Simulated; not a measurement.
**Bi₂O₃: a line through an energy map**

One line of a two-coordinate grid on Bi₂O₃ (P-3m1, No. 164; 5 atoms in the cell): shift of Bi1 along [0 0 1] is varied, at c/a of the conventional cell at fixed volume = 1.399.

Program: an electronic-structure code. Level of theory: DFT PBE, scalar-relativistic, plane waves, PAW. These are calculated values, not measurements.

1 further run of the same task is left out (set aside as unsound or not needed).

## (1) The system as given

It takes space group P-3m1 (No. 164, trigonal). Conventional cell: a = 3.886 Å, b = 3.886 Å, c = 6.040 Å, α = 90.00°, β = 90.00°, γ = 120.00°. Bi (site symmetry 3m) has 7 O at 2.33 to 2.69 Å as nearest neighbours. O (site symmetry 3m) has 4 Bi at 2.33 to 2.37 Å as nearest neighbours. O (site symmetry -3m) has 6 Bi at 2.69 Å as nearest neighbours.

Structure file:

```
Bi O
1.0
     3.88648    0.00000    0.00000
    -1.94324    3.36579    0.00000
     0.00000    0.00000    6.03995
Bi O
2 3
Cartesian
  1.9432 1.1219 4.5615
  0.0000 2.2439 1.4784
  1.9432 1.1219 2.2267
  0.0000 2.2439 3.8132
  0.0000 0.0000 0.0000
```

It goes back to an entry of the Materials Project, which need not be the stable form.

This cell was relaxed beforehand with the same method: volume 15.80 Å³/atom, gap on the mesh 1.24 eV.

## (2) Plan of the line

Atoms count from 1 in the order of the input.

The energy is mapped over a free internal coordinate and the cell.

The axes are (1) shift of Bi1 along [0 0 1], its symmetry partners moved as symmetry demands (measured in the relaxed cell): 5 values from −0.28 Å; (2) c/a of the conventional cell at fixed volume: 5 values from 1.243 to 1.865.

Nothing else is relaxed (all other coordinates fixed). Energies count from the relaxed crystal. Points are written as (first, second).

## (3) Grid point (−0.28 Å, 1.399)

Contents of input.yaml:

```yaml
crystal:
  lattice:
    - [4.0253825313, 0.0, 0.0]
    - [-2.0126912656, 3.4860835321, 0.0]
    - [0.0, 0.0, 5.6303025465]
  atoms:
    - { symbol: Bi, position: [0.6666666667, 0.3333333333, 0.7088636944] }
    - { symbol: Bi, position: [0.3333333333, 0.6666666667, 0.2911363056] }
    - { symbol: O, position: [0.6666666667, 0.3333333333, 0.3686653869] }
    - { symbol: O, position: [0.3333333333, 0.6666666667, 0.6313346131] }
    - { symbol: O, position: [0.0, 0.0, 0.0] }
basis:
  ecutwfc: 520.0
kpoints:
  mp_grid: { grid: [9, 9, 6] }
hamiltonian:
  xc: pbe
scf:
  occupations: { method: gaussian, width: 0.05 }
output:
  forces: true
  stress: true
  eigenvalues: true
```

On the command line:

```sh
> dft run input.yaml --threads 1 --pin off --max-ram 2048MiB --backend cpu --events-out ev --progress --plain --runs-dir out
```

Log, cut to the lines that bear on the results:

```text
Warning: RAYON_NUM_THREADS=1 ignored (pool sized by the plan → 1); use --threads N
[...]
Pseudopotentials: kind: paw
Pseudopotential: Bi, paw, valence charge 15, recommended cutoff 420 eV (normal), Bi.paw
Pseudopotential: O, paw, valence charge 6, recommended cutoff 420 eV (normal), O.paw
Functional definition: PBE
[...]
Crystal: 5 atoms, lattice volume = 79.009 Å³
Basis set: ecut = 520 eV, 2127 PW (Γ), exchange–correlation on 60×60×90 points (8 copies of the dense FFT grid, shifted against one another)
Bands: 29, of which v1, the nominal top of the filled ones, is band 24 counted from 1 (23 counted from 0)
Symmetry: 12 space group operations
Space group: P-3m1 (ITA 164), of the structure as read, at distance tolerance 4.3e-5 Å
k-points: 62 of 486
[...]
SCF iter   1: F=—  HF=-26490.960471 eV  |F-HF|=—  |Δ(HF+E_count)|=         —  Δρ=5.73e-3  dr2=9.57e-3  ethr=1.77e-3  ⟨swp⟩=6.6  Hψ=7901  notcnv=0
[...]
SCF iter   8: F=-26490.962662 eV  HF=-26490.962662 eV  |F-HF|=1.34e-8  |Δ(HF+E_count)|=   2.43e-7  Δρ=7.14e-6  dr2=4.65e-8  ethr=2.08e-10  ⟨swp⟩=4.0  Hψ=8568  notcnv=0
[...]
SCF converged after 8 iterations
Free energy (F): -26490.962662 eV
[...]
E sigma→0 (E₀):  -26490.962662 eV
Fermi energy:    11.722728 eV
[...]
--- Forces (eV/Å), atoms counted from 1 ---
  atom   1  Bi    -0.00000000     0.00000000     9.76762145
  atom   2  Bi     0.00000000    -0.00000000    -9.76762145
  atom   3  O      0.00000000    -0.00000000    -4.51101567
  atom   4  O     -0.00000000     0.00000000     4.51101567
  atom   5  O      0.00000000    -0.00000000     0.00000000
[...]
--- Stress (GPa, compression-positive) ---
        8.052951      -0.000000      -0.000000
       -0.000000       8.052951       0.000000
       -0.000000       0.000000      47.021159
  P = ⅓ Tr σ = 21.0424 GPa (210.424 kbar)
--- Band table (eV; the first three rows and the last of 62) ---
  k-point 0: bands = ["-12.8854", "-12.4824", "-12.0778", "-12.0778", "-12.0393", "-12.0393", "-11.9260", "-11.9260", "-11.7969", "-11.7969", "-9.8675", "-6.7734", "-4.5286", "0.1053", "3.0740", "5.1186", "5.1186", "5.2926", "6.9801", "6.9801", "8.5392", "9.9661", "9.9661", "10.7235", [...]
[...]
```

It took 9.4 s on 1 thread of Arm Neoverse V2, shared host; peak memory 0.42 GiB.

On the map this point reads 523 meV/atom.

## (4) The run at (−0.14 Å, 1.399)

input.yaml: that of step 3 with these lines changed.

```diff
@@ -6,4 +6,4 @@
   atoms:
-    - { symbol: Bi, position: [0.6666666667, 0.3333333333, 0.7088636944] }
-    - { symbol: Bi, position: [0.3333333333, 0.6666666667, 0.2911363056] }
+    - { symbol: Bi, position: [0.6666666667, 0.3333333333, 0.7320426793] }
+    - { symbol: Bi, position: [0.3333333333, 0.6666666667, 0.2679573207] }
     - { symbol: O, position: [0.6666666667, 0.3333333333, 0.3686653869] }
```

On the command line:

```sh
> dft run input.yaml --threads 1 --pin off --max-ram 2048MiB --backend cpu --events-out ev --progress --plain --runs-dir out
```

Log, cut to the lines that bear on the results:

```text
Warning: RAYON_NUM_THREADS=1 ignored (pool sized by the plan → 1); use --threads N
[...]
[... 4 set-up lines as earlier in the session ...]
[...]
Crystal: 5 atoms, lattice volume = 79.009 Å³
Basis set: ecut = 520 eV, 2127 PW (Γ), exchange–correlation on 60×60×90 points (8 copies of the dense FFT grid, shifted against one another)
Bands: 29, of which v1, the nominal top of the filled ones, is band 24 counted from 1 (23 counted from 0)
[... 2 set-up lines as earlier in the session ...]
k-points: 62 of 486
[...]
SCF iter   1: F=—  HF=-26492.772539 eV  |F-HF|=—  |Δ(HF+E_count)|=         —  Δρ=4.76e-3  dr2=1.08e-2  ethr=1.77e-3  ⟨swp⟩=6.7  Hψ=7981  notcnv=0
[...]
SCF iter   7: F=-26492.773070 eV  HF=-26492.773070 eV  |F-HF|=2.14e-7  |Δ(HF+E_count)|=   2.12e-6  Δρ=9.92e-6  dr2=9.40e-8  ethr=2.08e-10  ⟨swp⟩=4.4  Hψ=8658  notcnv=0
[...]
SCF converged after 7 iterations
Free energy (F): -26492.773070 eV
[...]
E sigma→0 (E₀):  -26492.773070 eV
Fermi energy:    11.548531 eV
[...]
--- Forces (eV/Å), atoms counted from 1 ---
  atom   1  Bi     0.00000000    -0.00000000     4.43671232
  atom   2  Bi     0.00000000     0.00000000    -4.43671232
  atom   3  O      0.00000000    -0.00000000    -1.75021346
  atom   4  O     -0.00000000     0.00000000     1.75021346
  atom   5  O      0.00000000     0.00000000     0.00000000
[...]
--- Stress (GPa, compression-positive) ---
        1.317608      -0.000000      -0.000000
       -0.000000       1.317608       0.000000
       -0.000000       0.000000      22.079055
  P = ⅓ Tr σ = 8.2381 GPa (82.381 kbar)
--- Band table (eV; the first three rows and the last of 62) ---
[... band rows left out ...]
[...]
```

Run time: 8.4 s. Hardware: 1 thread of Arm Neoverse V2, shared host; peak memory 0.42 GiB.

On the map this point reads 161 meV/atom.

## (5) Grid point (0.00 Å, 1.399)

input.yaml: that of step 4 with these lines changed.

```diff
@@ -6,4 +6,4 @@
   atoms:
-    - { symbol: Bi, position: [0.6666666667, 0.3333333333, 0.7320426793] }
-    - { symbol: Bi, position: [0.3333333333, 0.6666666667, 0.2679573207] }
+    - { symbol: Bi, position: [0.6666666667, 0.3333333333, 0.7552216642] }
+    - { symbol: Bi, position: [0.3333333333, 0.6666666667, 0.2447783358] }
     - { symbol: O, position: [0.6666666667, 0.3333333333, 0.3686653869] }
```

On the command line:

```sh
> dft run input.yaml --threads 1 --pin off --max-ram 2048MiB --backend cpu --events-out ev --progress --plain --runs-dir out
```

Log, cut to the lines that bear on the results:

```text
Warning: RAYON_NUM_THREADS=1 ignored (pool sized by the plan → 1); use --threads N
[...]
[... 4 set-up lines as earlier in the session ...]
[...]
Crystal: 5 atoms, lattice volume = 79.009 Å³
Basis set: ecut = 520 eV, 2127 PW (Γ), exchange–correlation on 60×60×90 points (8 copies of the dense FFT grid, shifted against one another)
Bands: 29, of which v1, the nominal top of the filled ones, is band 24 counted from 1 (23 counted from 0)
[... 2 set-up lines as earlier in the session ...]
k-points: 62 of 486
[...]
SCF iter   1: F=—  HF=-26493.418587 eV  |F-HF|=—  |Δ(HF+E_count)|=         —  Δρ=4.33e-3  dr2=1.65e-2  ethr=1.77e-3  ⟨swp⟩=6.7  Hψ=8440  notcnv=0
[...]
SCF iter   8: F=-26493.416211 eV  HF=-26493.416210 eV  |F-HF|=4.47e-8  |Δ(HF+E_count)|=   2.49e-7  Δρ=3.54e-6  dr2=1.24e-8  ethr=2.08e-10  ⟨swp⟩=6.0  Hψ=7663  notcnv=0
[...]
SCF converged after 8 iterations
Free energy (F): -26493.416211 eV
[...]
E sigma→0 (E₀):  -26493.416211 eV
Fermi energy:    11.265992 eV
[...]
--- Forces (eV/Å), atoms counted from 1 ---
  atom   1  Bi     0.00000000    -0.00000000     0.69995474
  atom   2  Bi    -0.00000000     0.00000000    -0.69995474
  atom   3  O      0.00000000    -0.00000000    -0.62979265
  atom   4  O     -0.00000000     0.00000000     0.62979265
  atom   5  O      0.00000000     0.00000000     0.00000000
[...]
--- Stress (GPa, compression-positive) ---
       -2.960545      -0.000000       0.000000
        0.000000      -2.960545      -0.000000
        0.000000      -0.000000       6.991347
  P = ⅓ Tr σ = 0.3568 GPa (3.568 kbar)
--- Band table (eV; the first three rows and the last of 62) ---
[... band rows left out ...]
[...]
```

Wall time 8.9 s (1 thread of Arm Neoverse V2, shared host); peak memory 0.42 GiB.

That is 32 meV/atom from the zero.

## (6) The run at (0.14 Å, 1.399)

input.yaml: that of step 5 with these lines changed.

```diff
@@ -6,4 +6,4 @@
   atoms:
-    - { symbol: Bi, position: [0.6666666667, 0.3333333333, 0.7552216642] }
-    - { symbol: Bi, position: [0.3333333333, 0.6666666667, 0.2447783358] }
+    - { symbol: Bi, position: [0.6666666667, 0.3333333333, 0.7784006491] }
+    - { symbol: Bi, position: [0.3333333333, 0.6666666667, 0.2215993509] }
     - { symbol: O, position: [0.6666666667, 0.3333333333, 0.3686653869] }
```

On the command line:

```sh
> dft run input.yaml --threads 1 --pin off --max-ram 2048MiB --backend cpu --events-out ev --progress --plain --runs-dir out
```

Log, cut to the lines that bear on the results:

```text
Warning: RAYON_NUM_THREADS=1 ignored (pool sized by the plan → 1); use --threads N
[...]
[... 4 set-up lines as earlier in the session ...]
[...]
Crystal: 5 atoms, lattice volume = 79.009 Å³
Basis set: ecut = 520 eV, 2127 PW (Γ), exchange–correlation on 60×60×90 points (8 copies of the dense FFT grid, shifted against one another)
Bands: 29, of which v1, the nominal top of the filled ones, is band 24 counted from 1 (23 counted from 0)
[... 2 set-up lines as earlier in the session ...]
k-points: 62 of 486
[...]
SCF iter   1: F=—  HF=-26493.230382 eV  |F-HF|=—  |Δ(HF+E_count)|=         —  Δρ=4.55e-3  dr2=2.35e-2  ethr=1.77e-3  ⟨swp⟩=6.9  Hψ=8368  notcnv=0
[...]
SCF iter   8: F=-26493.226466 eV  HF=-26493.226466 eV  |F-HF|=7.51e-8  |Δ(HF+E_count)|=   4.02e-7  Δρ=4.70e-6  dr2=2.21e-8  ethr=2.08e-10  ⟨swp⟩=5.8  Hψ=7527  notcnv=0
[...]
SCF converged after 8 iterations
Free energy (F): -26493.226466 eV
[...]
E sigma→0 (E₀):  -26493.226466 eV
Fermi energy:    10.954915 eV
[...]
--- Forces (eV/Å), atoms counted from 1 ---
  atom   1  Bi     0.00000000    -0.00000000    -2.01852756
  atom   2  Bi    -0.00000000     0.00000000     2.01852756
  atom   3  O      0.00000000    -0.00000000    -0.47133599
  atom   4  O     -0.00000000     0.00000000     0.47133599
  atom   5  O      0.00000000     0.00000000     0.00000000
[...]
--- Stress (GPa, compression-positive) ---
       -4.776931       0.000000       0.000000
       -0.000000      -4.776931      -0.000000
        0.000000      -0.000000      -1.588775
  P = ⅓ Tr σ = -3.7142 GPa (-37.142 kbar)
--- Band table (eV; the first three rows and the last of 62) ---
[... band rows left out ...]
[...]
```

Wall time 9.2 s (1 thread of Arm Neoverse V2, shared host); peak memory 0.42 GiB.

On the map this point reads 70 meV/atom.

[end of part 1 of 2]
